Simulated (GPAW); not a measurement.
Crystal: TiTeSe.

```
Te Se Ti
1.0
     3.68513    0.00000    0.00000
    -1.84256    3.19141    0.00000
     0.00000    0.00000    6.63475
Te Se Ti
1 1 1
Direct
  0.66667 0.33333 0.25167
  0.33333 0.66667 0.76962
  0.00000 0.00000 0.97872
```

The cell comes from a database or a generator and needn't be the stable form of this composition.

Base run:

- Program: GPAW 26.7.0
- Functional: PBEsol
- Potentials or basis: PAW data sets generated in the run's folder for this functional
- Cutoff: 600 eV
- Basis: pw
- k mesh: 7 × 7 × 4
- Occupations: fermi-dirac, width 0.05 eV
- Spin: no spin polarisation

Its results: pressure -2.8 GPa; largest force 0.076 eV/Å.

**Question.** The run is repeated on the same cell with these changes: functional from PBEsol to r2SCAN; potentials or basis from PAW data sets generated in the run's folder for this functional to GPAW PAW data sets (gpaw-data 1.2.1). What comes out?

**Answer.** Pressure -0.3 GPa; largest force 0.024 eV/Å.

Caveats: this functional lacks dispersion, which binds the layers, so the pressure and a relaxed spacing across them are unreliable (some runs); the PAW data sets were made with another functional, which shifts forces and pressure a little (some runs).

Not every run made on this cell is shown here.

Wall time of the runs with 3 atoms in the input: PBEsol band structure, 78 s; r2SCAN band structure, 4.3 min. They ran on one thread of Arm Neoverse V2. Each time covers all that its run computed. The hosts were shared with other jobs.
